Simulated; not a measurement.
The cell is COD entry 2106498, as deposited and not checked against the literature; nothing was relaxed.

Input and log of a run on InPS₄: DFT, PBE, all-electron LAPW, scalar-relativistic.

```yaml
crystal:
  lattice:
    - [-2.8115, 2.8115, 4.529]
    - [2.8115, -2.8115, 4.529]
    - [2.8115, 2.8115, -4.529]
  atoms:
    - { symbol: In, position: [0.0, 0.0, 0.0] }
    - { symbol: P, position: [0.25, 0.75, 0.5] }
    - { symbol: S, position: [0.3691, 0.4359, 0.5446] }
    - { symbol: S, position: [0.5641, 0.1087, 0.9332] }
    - { symbol: S, position: [0.8913, 0.8245, 0.4554] }
    - { symbol: S, position: [0.1755, 0.6309, 0.0668] }
kpoints:
  mp_grid: { grid: [4, 4, 5] }
  band_path:
    path:
      - [0.0, 0.0, 0.0]
      - [0.0, 0.0, 0.5]
      - [0.25, 0.25, 0.25]
      - [0.0, 0.5, 0.0]
      - [0.0, 0.0, 0.0]
      - [0.5, 0.5, -0.5]
      - [0.3463410872, 0.6536589128, -0.3463410872]
      - [-0.3463410872, 0.3463410872, 0.3463410872]
      - [0.0, 0.0, 0.0]
    npoints: 8
scf:
  occupations: { method: fermi_dirac, width: 0.01 }
hamiltonian:
  xc: pbe
  pseudopotentials: { kind: all_electron, lapw: { basis_error: 0.001 } }
output:
  forces: true
  stress: true
  eigenvalues: true
  populations: true
  dos: { projected: true, de: 0.2, e_range: [-14, 8] }
```

Output:

```
Warning: crystal.symmetry: narrowed to the stabiliser of the k-point mesh — unitary ops 4 → 1; excluded 3 operations that carry a point of the 4×4×5 mesh (shift [0, 0, 0]) off the mesh (the run samples exactly the mesh kpoints.mp_grid names, as under crystal.symmetry.detect: false, and its converged state has the mesh's symmetry, not the crystal's; ε∞, the Born charges and the force constants of a linear response (`dielectric:` by the response, `phonons.method: dfpt`) are averaged over those of the crystal's operations that the state keeps within a tolerance, where `mesh_tensors`, `unaveraged_element` or `gamma_mean_max_change_ev_ang2` stands beside them; a row that `dielectric.field_direction` solves alone is averaged likewise, with nothing beside; a Γ-centred mesh of equal divisions is mapped onto itself by every operation and keeps the whole group, as does a half-shifted one under kpoints.further_shifts: images)
In: projections on atomic orbitals take those of the free atom 1s2 2s2 2p6 3s2 3p6 3d10 4s2 4p6 4d10 5s2 5p1, of charge +0.00 (hamiltonian.pseudopotentials.projection_atoms)
P: projections on atomic orbitals take those of the free atom 1s2 2s2 2p6 3s2 3p3, of charge +0.00 (hamiltonian.pseudopotentials.projection_atoms)
S: projections on atomic orbitals take those of the free atom 1s2 2s2 2p6 3s2 3p4, of charge +0.00 (hamiltonian.pseudopotentials.projection_atoms)
LAPW: plane waves up to 8.894 Å⁻¹, error target 1.0e-3 eV per atom; small_component_spin mean_spin; P in spheres of 1.032 Å, 13 of its electrons in bands, Dirac shells []; S in spheres of 1.011 Å, 14 of its electrons in bands, Dirac shells []; In in spheres of 1.313 Å, 21 of its electrons in bands, Dirac shells []
Engine: dft
Pseudopotentials: kind: all_electron
Pseudopotential: In, LAPW, valence charge 21, Koelling and Harmon's equation, gaussian nucleus
Pseudopotential: P, LAPW, valence charge 13, Koelling and Harmon's equation, gaussian nucleus
Pseudopotential: S, LAPW, valence charge 14, Koelling and Harmon's equation, gaussian nucleus
Functional definition: PBE
  parameter kappa = 0.804
  parameter beta = 0.06672455060314922
  exchange = pbe_x(kappa = kappa, mu = beta*pi^2/3)
  correlation = pbe_c(beta = beta)
Crystal: 6 atoms, lattice volume = 143.199 Å³
Basis set: ecut = 301.35361839910394 eV, 1653 PW (Γ), FFT grids on a1+a3, a2+a3, a3, exchange–correlation at level 2
Bands: 54, of which v1, the nominal top of the filled ones, is band 45 counted from 1 (44 counted from 0)
Symmetry: 1 space group operations
k-points: 42 of 80 (time reversal used)
Non-local potential: In, projectors of the file, none
Non-local potential: P, projectors of the file, none
Non-local potential: S, projectors of the file, none
Initial density: superposition of atomic densities (chi_scale 0.1, normalization cell, long waves kept (reshape's long-wave potential 0.03 eV rms))
Initial wavefunctions: plane waves of lowest kinetic energy (no species holds an atomic orbital)
Functional: x = pbe(κ = 0.804, μ = 0.2195149727645171), c = pbe(β = 0.06672455060314922)
iter 1 solved again at ethr=3.51e-3 eV; its pass at ethr=1.00e-1 eV (dr2=3.16e0 eV) is discarded
SCF iter   1: F=—  HF=-212808.795323 eV  |F-HF|=—  |Δ(HF+E_count)|=         —  Δρ=3.95e-2  dr2=3.16e0  ethr=3.51e-3  ⟨swp⟩=2.0  Hψ=15506  notcnv=0
preconditioner: auto → Resta (q_TF=auto, 2.525 Å⁻¹)  ε∞=3.6  [insulator: Δε(μ)=2.923 eV  Ē_g=12.534 eV  σ=0.010 eV  W_gap=1.00  n_scr=34 (ndim 8)  ℏωp=20.1 eV  f_vac=0.104  D(μ)=0.00/eV (n_scr^D=0)  ε∞_Penn≈3.6]
SCF iter   2: F=—  HF=-212807.897461 eV  |F-HF|=—  |Δ(HF+E_count)|=   8.98e-1  Δρ=1.86e-2  dr2=5.70e-1  ethr=3.51e-3  ⟨swp⟩=2.5  Hψ=6404  notcnv=0
SCF iter   3: F=—  HF=-212807.789495 eV  |F-HF|=—  |Δ(HF+E_count)|=   1.08e-1  Δρ=6.73e-3  dr2=7.15e-2  ethr=6.33e-4  ⟨swp⟩=2.3  Hψ=6402  notcnv=0
iter 4 solved again at ethr=4.02e-6 eV; its pass at ethr=7.94e-5 eV (dr2=3.62e-3 eV) is discarded
SCF iter   4: F=—  HF=-212807.794173 eV  |F-HF|=—  |Δ(HF+E_count)|=         —  Δρ=1.49e-3  dr2=3.59e-3  ethr=4.02e-6  ⟨swp⟩=2.0  Hψ=11376  notcnv=0
the basis was enlarged: its passes take 609.2 KiB over the memory plan, 2 of 2 planned eigensolver slots
SCF iter   5: F=—  HF=-212807.793297 eV  |F-HF|=—  |Δ(HF+E_count)|=   8.76e-4  Δρ=6.23e-4  dr2=6.65e-4  ethr=3.99e-6  ⟨swp⟩=3.0  Hψ=6767  notcnv=0
SCF iter   6: F=—  HF=-212807.793920 eV  |F-HF|=—  |Δ(HF+E_count)|=   6.22e-4  Δρ=2.89e-4  dr2=1.31e-4  ethr=7.39e-7  ⟨swp⟩=3.0  Hψ=6844  notcnv=0
SCF iter   7: F=—  HF=-212807.794193 eV  |F-HF|=—  |Δ(HF+E_count)|=   2.73e-4  Δρ=5.79e-5  dr2=6.80e-6  ethr=1.45e-7  ⟨swp⟩=3.0  Hψ=6921  notcnv=0
SCF iter   8: F=—  HF=-212807.794208 eV  |F-HF|=—  |Δ(HF+E_count)|=   1.58e-5  Δρ=1.45e-5  dr2=4.98e-7  ethr=7.56e-9  ⟨swp⟩=3.0  Hψ=6672  notcnv=0
SCF iter   9: F=-212807.794209 eV  HF=-212807.794209 eV  |F-HF|=3.68e-8  |Δ(HF+E_count)|=   6.17e-7  Δρ=4.07e-6  dr2=3.38e-8  ethr=5.53e-10  ⟨swp⟩=3.0  Hψ=6564  notcnv=0
SCF 1 converged in 9 iterations: F = -212807.794209 eV  dr2 = 3.38e-8
NSCF: frozen V_eff on 65 k-points
SCF converged after 9 iterations
Free energy (F): -212807.794209 eV
Harris-Foulkes:  -212807.794209 eV  (|F-HF|=3.68e-8)
Internal energy: -212807.794209 eV  (E = F + TS)
E sigma→0 (E₀):  -212807.794209 eV
Fermi energy:    6.966816 eV
--- Per-component energies (eV) ---
  E_band       = -6756.574683
  E_kinetic    = 220978.293129
  E_xc         = -7777.751273
  E_electrostatic = -426008.336066  (all electrons and nuclei)
  E_smearing   = -0.000000  (= −TS)
  E_closure    = 0.000000  (closes the sum)
  E_atoms      = -212781.380190  (free atoms, spherical and without spin; not in F)
  Σ components = -212807.794209   (vs F -212807.794209, Δ=0.00e0)
  Basis errors (estimates in eV, not in F): energy 5.6e-4 per atom: plane waves 5.2e-4 (3.1e-4 summed), levels above the bands 3.2e-269, relativity 1.9e-8, radial functions 4.7e-5, core shells 8.6e-7; eigenvalues (radial functions only) 2.5e-6; not estimated: angular momenta, meshes, grids; target (lapw.basis_error) 1.0e-3; muffin-tin radii P 1.032 Å, S 1.011 Å, In 1.313 Å
--- Forces (eV/Å), atoms counted from 1 ---
  atom   1  In    -0.00009897     0.00004081    -0.00038534
  atom   2  P      0.00011464     0.00007766     0.00006191
  atom   3  S     -0.00793304     0.31237082    -0.02166034
  atom   4  S      0.31277794     0.00874788     0.02162072
  atom   5  S      0.00807093    -0.31240461    -0.02162352
  atom   6  S     -0.31293174    -0.00883255     0.02198622
  max |Σ_I F_I| component: 3.49e-7 eV/Å
--- Stress (GPa, compression-positive) ---
        3.494311      -0.001394      -0.000630
       -0.001394       3.494501      -0.000470
       -0.000630      -0.000470       2.821913
  P = ⅓ Tr σ = 3.2702 GPa (32.702 kbar)
--- Band table (eV; the first three rows and the last of 42) ---
  k-point 0: bands = ["-198.9939", "-198.9938", "-198.9938", "-198.9936", "-163.9512", "-143.8714", "-143.8713", "-143.8713", "-143.8711", "-143.7640", "-143.7640", "-143.7640", "-143.7638", "-143.6637", "-143.6637", "-143.6636", "-143.6634", "-114.4585", "-114.4568", "-114.4568", "-109.0515", "-67.5603", "-67.5374", "-67.5374", "-9.6912", "-8.4969", "-8.4110", "-8.4109", "-8.1515", "-8.1510", "-6.2562", "-6.2561", "-5.8285", "-3.0146", "0.5523", "0.5524", "1.2213", "1.6532", "2.5647", "3.7077", "4.2819", "4.2820", "5.1345", "5.1346", "5.3458", "8.1962", "8.7851", "9.4472", "10.6453", "10.6453", "11.4182", "12.5475", "12.7113", "12.7113"]
  k-point 1: bands = ["-198.9939", "-198.9938", "-198.9938", "-198.9936", "-163.9512", "-143.8714", "-143.8713", "-143.8713", "-143.8711", "-143.7640", "-143.7640", "-143.7640", "-143.7638", "-143.6637", "-143.6637", "-143.6636", "-143.6635", "-114.4586", "-114.4568", "-114.4568", "-109.0515", "-67.5603", "-67.5374", "-67.5374", "-9.6418", "-8.5096", "-8.4050", "-8.3365", "-8.1504", "-8.1487", "-6.4514", "-6.3212", "-5.9211", "-2.7066", "0.0561", "0.6976", "1.1523", "2.3206", "2.7589", "3.8426", "4.0616", "4.2322", "4.9114", "5.0157", "5.0620", "8.7323", "9.0586", "9.7031", "10.5312", "10.6255", "11.3785", "12.0667", "12.6167", "13.3999"]
  k-point 2: bands = ["-198.9939", "-198.9938", "-198.9938", "-198.9936", "-163.9512", "-143.8714", "-143.8713", "-143.8713", "-143.8711", "-143.7640", "-143.7640", "-143.7640", "-143.7638", "-143.6637", "-143.6637", "-143.6636", "-143.6635", "-114.4586", "-114.4568", "-114.4568", "-109.0515", "-67.5603", "-67.5374", "-67.5374", "-9.5661", "-8.5355", "-8.3909", "-8.1785", "-8.1449", "-8.1351", "-6.7634", "-6.3815", "-6.1367", "-2.1417", "-0.4882", "0.9599", "1.1450", "2.3952", "3.1059", "3.5207", "4.0289", "4.3832", "4.9447", "5.0416", "5.6146", "8.5010", "8.9406", "9.7559", "10.2229", "10.4598", "11.2042", "11.7403", "13.0280", "13.6336"]
  k-point 41: bands = ["-198.9939", "-198.9938", "-198.9938", "-198.9936", "-163.9512", "-143.8714", "-143.8713", "-143.8713", "-143.8711", "-143.7640", "-143.7640", "-143.7640", "-143.7638", "-143.6637", "-143.6637", "-143.6636", "-143.6635", "-114.4585", "-114.4568", "-114.4568", "-109.0515", "-67.5603", "-67.5374", "-67.5374", "-9.5789", "-8.4034", "-8.3833", "-8.2277", "-8.1824", "-8.0944", "-6.7942", "-6.3984", "-6.3730", "-1.8242", "0.0812", "1.1446", "1.2138", "1.5959", "3.3108", "3.5249", "3.9569", "4.2397", "4.7616", "5.2192", "5.2565", "8.3129", "8.6728", "9.4673", "9.5185", "10.7296", "11.1889", "12.6321", "12.7642", "12.9772"]
--- Löwdin populations: 6 sites ---
  site symbol       q [e]
     0     In     48.5195
     1      P     14.1001
     2      S     16.2259
     3      S     16.2259
     4      S     16.2259
     5      S     16.2259
  spilling = 0.003725 (of n_electrons = 128.000000)
```

The run behind this (6 atoms in its input) took 2.1 min (wall time) on 2 threads (processor not recorded). The program was a development build.
